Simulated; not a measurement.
# AgAu: tuning lower state search

Aim: find the choice of lower state search that runs AgAu fastest, at PBE. This setting moves, with any that are tied to it; all else stays.

Everything below comes from runs of the program. Logs are shortened: lines on timing, memory, paths and dates and some standing lists are left out, and cuts for length are marked.

## Step 1: Starting point

The cell holds a slab with vacuum, 6 atoms: a = 2.915 Å, b = 2.915 Å, c = 26.827 Å, α = 90.00°, β = 90.00°, γ = 120.00°.

## Step 2: With lower state search off

Contents of input.yaml:

```yaml
crystal:
  lattice:
    - [2.9151757342, 0.0, 0.0]
    - [-1.4575878671, 2.5246162423, 0.0]
    - [0.0, 0.0, 26.8266026957]
  atoms:
    - { symbol: Au, position: [0.3333333333, 0.6666666667, 0.2795732313] }
    - { symbol: Ag, position: [0.6666666667, 0.3333333333, 0.3677439388] }
    - { symbol: Au, position: [0.0, 0.0, 0.4559146463] }
    - { symbol: Ag, position: [0.3333333334, 0.6666666667, 0.5440853537] }
    - { symbol: Au, position: [0.6666666667, 0.3333333333, 0.6322560612] }
    - { symbol: Ag, position: [0.0, 0.0, 0.7204267687] }
  periodic: [true, true, false]
hamiltonian:
  xc: pbe
  pseudopotentials: { kind: paw }
kpoints:
  mp_grid: { grid: [8, 8, 1] }
scf:
  occupations: { method: methfessel_paxton, width: 0.1 }
  lower_state_search: "off"
output:
  forces: true
  eigenvalues: true
```

Potentials or basis: built-in PAW.

Run with:

```console
dft run input.yaml --threads 8 --pin off --max-ram 65536MiB --backend cpu --events-out ev --progress --plain --runs-dir out
```

Output:

```text
Warning: crystal.periodic: the lattice vector that does not repeat stood 0.000° off the slab's normal, 26.827 Å along it as the deck builds it. The run solves the slab on a vector along the normal, 47.453 Å long, with every atom where it was (on the deck's vector they left 15.00 Å outside them, and the widest stretch free of ions among them is 2.37 Å). A fractional position that the run reports is one of the run's cell, which starts as this one, and not of the deck's: it goes into a deck with that cell's vectors. The slab on that cell runs as it stands in a deck that lists each atom with its symbol and moment, types crystal.periodic and leaves out crystal.checkpoint, crystal.saddle_side, crystal.structure_sha256, crystal.space_group, crystal.setting, crystal.reduce_to_primitive, crystal.supercell, crystal.defects and each atom's wyckoff. Where those keys changed the vectors of the plane, lay the indices of each lattice_plane and lattice_line anew on these rows. Along the normal they count this vector already. An outside_sphere can name other atoms there (type this run's as sites). In the order of the run's atom list the slab is: crystal.lattice: [[2.9151757342, 0.0, 0.0], [-1.4575878671, 2.5246162423, 0.0], [0.0, -0.0, 47.453205389647444]]; position: [0.3333333333, 0.6666666667, 0.15805044019374853]; position: [0.6666666667, 0.3333333333, 0.20789576718650218]; position: [0.0, 0.0, 0.25774109417925584]; position: [0.3333333334, 0.6666666667, 0.3075864211154767]; position: [0.6666666667, 0.3333333333, 0.35743174810823036]; position: [0.0, 0.0, 0.407277075100984];
Warning: RAYON_NUM_THREADS=56 ignored (pool sized by the plan → 8); use --threads N
[... 72 lines left out ...]
  k-point 2: bands = ["-110.0833", "-110.0029", "-109.9656", "-96.6015", "-96.4843", "-96.3149", "-61.5437", "-61.5230", "-61.4878", "-61.4597", "-61.4545", "-61.4527", "-61.3989", "-61.3969", "-61.3335", "-60.0962", "-60.0712", "-60.0545", "-59.9697", "-59.9632", "-59.9282", "-59.8160", "-59.7743", "-59.7682", "-11.7530", "-11.4531", "-11.0407", "-10.5472", "-10.3466", "-10.2187", "-10.0683", "-9.9086", "-9.7162", "-9.6118", "-9.4674", "-9.2268", "-9.1190", "-9.0313", "-9.0162", "-8.8722", "-8.8152", "-8.7278", "-8.6163", "-8.6134", "-8.5320", "-8.4986", "-8.3837", "-8.2360", "-8.2337", "-8.0209", "-7.8500", "-7.7986", "-7.6762", "-7.5227", "-7.4628", "-7.2914", "-7.0597", "-6.2236", "-4.8896", "-3.2234", "-1.6155", "0.4230 (0.4227°)", "1.1925 (1.1746°)", "1.6950", "2.2003", "2.6282", "3.4179", "4.1181", "4.5335"]
  k-point 9: bands = ["-110.0792", "-109.9988", "-109.9615", "-96.5954", "-96.4782", "-96.3089", "-61.5918", "-61.5526", "-61.5117", "-61.5025", "-61.5007", "-61.4634", "-61.4616", "-61.4483", "-61.3227", "-60.1322", "-60.1029", "-60.0643", "-60.0057", "-59.9764", "-59.9561", "-59.8521", "-59.8227", "-59.7608", "-10.6092", "-10.4500", "-10.3433", "-10.2852", "-10.1737", "-10.0724", "-10.0212", "-9.9795", "-9.7758", "-9.7048", "-9.6886", "-9.4222", "-9.2725", "-9.0961", "-8.9749", "-8.9623", "-8.7647", "-8.5514", "-8.5117", "-8.4023", "-8.3188", "-8.0680", "-7.9660", "-7.8572", "-7.6119", "-7.4724", "-7.4377", "-7.2989", "-7.1375", "-7.0492", "-2.7958", "-2.6551", "-2.2083", "-1.8913", "-1.4986", "-1.2295", "-0.5148", "-0.0392", "0.6082", "0.9295", "1.1003", "1.7693", "2.1550", "2.8388", "3.1917"]
  ° read free of the cell's end (the report's vacuum.weakly_bound_levels)
```

It took 6.6 s on 8 threads of Arm Neoverse N1, host not shared; peak memory 1.1 GiB.

Results:

```yaml
Free_energy: -62219.0685 eV
Largest_force: 0.266 eV/Å
Band_gap_on_the_k_mesh: none (metal or under the smearing width)
```

## Step 3: With lower state search light

Changes to input.yaml since step 2:

```diff
@@ -20,3 +20,3 @@
   occupations: { method: methfessel_paxton, width: 0.1 }
-  lower_state_search: "off"
+  lower_state_search: light
 output:
```

Potentials or basis: built-in PAW.

Run with:

```console
dft run input.yaml --threads 8 --pin off --max-ram 65536MiB --backend cpu --events-out ev --progress --plain --runs-dir out
```

It took 6.6 s on 8 threads of Arm Neoverse N1, host not shared; peak memory 1.1 GiB.

Results (log left out):

```
Free energy            : -62219.0685 eV
Largest force          : 0.266 eV/Å
Band gap on the k mesh : none (metal or under the smearing width)
```

## Step 4: With lower state search standard

Changes to input.yaml since step 3:

```diff
@@ -20,3 +20,3 @@
   occupations: { method: methfessel_paxton, width: 0.1 }
-  lower_state_search: light
+  lower_state_search: standard
 output:
```

Run with:

```console
dft run input.yaml --threads 8 --pin off --max-ram 65536MiB --backend cpu --events-out ev --progress --plain --runs-dir out
```

Run time: 6.6 s. Hardware: 8 threads of Arm Neoverse N1, host not shared; peak memory 1.1 GiB.

It converged, with:

```
Free energy            : -62219.0685 eV
Largest force          : 0.266 eV/Å
Band gap on the k mesh : none (metal or under the smearing width)
```

## Step 5: With lower state search full

Changes to input.yaml since step 4:

```diff
@@ -20,3 +20,3 @@
   occupations: { method: methfessel_paxton, width: 0.1 }
-  lower_state_search: standard
+  lower_state_search: full
 output:
```

Run with:

```console
dft run input.yaml --threads 8 --pin off --max-ram 65536MiB --backend cpu --events-out ev --progress --plain --runs-dir out
```

Wall time 8.2 s (8 threads of Arm Neoverse N1, host not shared); peak memory 1.2 GiB.

Results (log left out):

* Free energy: -62219.0685 eV
* Largest force: 0.266 eV/Å
* Band gap on the k mesh: none (metal or under the smearing width)

## Step 6: Summary

```tsv
lower state search	energy less the last converged row (meV/atom)	SCF cycles	wall time (s)	peak memory (GiB)
off	0.00	11	6.6	1.1
light	0.00	11	6.6	1.1
standard	0.00	11	6.6	1.1
full	0.00	11	8.2	1.2
```

Fastest here: standard (6.6 s), level within noise with off, light; slowest of those that converged: full (8.2 s). These are single runs, one after another on one machine, so differences under about a fifth mean little.
